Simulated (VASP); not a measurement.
Runs of VASP 6.6.1 on CaF2. Symmetry: P4/mmm, No. 123, tetragonal system. The conventional cell has a = 3.750 Å, b = 3.750 Å, c = 3.023 Å, α = 90.00°, β = 90.00°, γ = 90.00°. Ca (site symmetry 4/mmm) has 8 F at 2.41 Å as nearest neighbours. Around F (site symmetry mmm) lie 4 Ca at 2.41 Å and 4 F at 2.65 Å. The cell comes from a database or a generator and needn't be the stable form of this composition.

```csv
level,gap on the mesh (eV),pressure (GPa),relaxed volume (Å³/atom)
BLYP,(b),0.0,14.47
PW91,5.22,0.0,14.07
SCAN,5.83,0.0,(a)
AM05,5.16,0.0,13.68
optB88-vdW,5.22,-0.1,13.76
```

Alike in all rows: task relaxation of cell and atoms; potentials or basis VASP PAW PBE potentials, release 64 (Ca_sv, F); no spin polarisation; cell relaxed; k mesh 7 × 7 × 9; cutoff (eV) 600; smearing fermi-dirac 0.05 eV.

Task: Fill in the values left out.

Result: (a) 13.55; (b) 5.26.

Caveats: the PAW data sets were made with another functional, which shifts forces and pressure a little; an odd mesh through Γ misses points on the zone boundary, where band edges often lie.

Runs at the PBE level aren't shown here.

Wall time of the runs with 3 atoms in the input: PW91 cell relaxation, 55 s; BLYP cell relaxation, 85 s; AM05 cell relaxation, 1.7 min; optB88-vdW cell relaxation, 2.5 min; SCAN cell relaxation, 6.2 min. They ran on one MPI rank of Intel Xeon 6975P-C (Granite Rapids). Each time covers all that its run computed. The hosts were shared with other jobs.
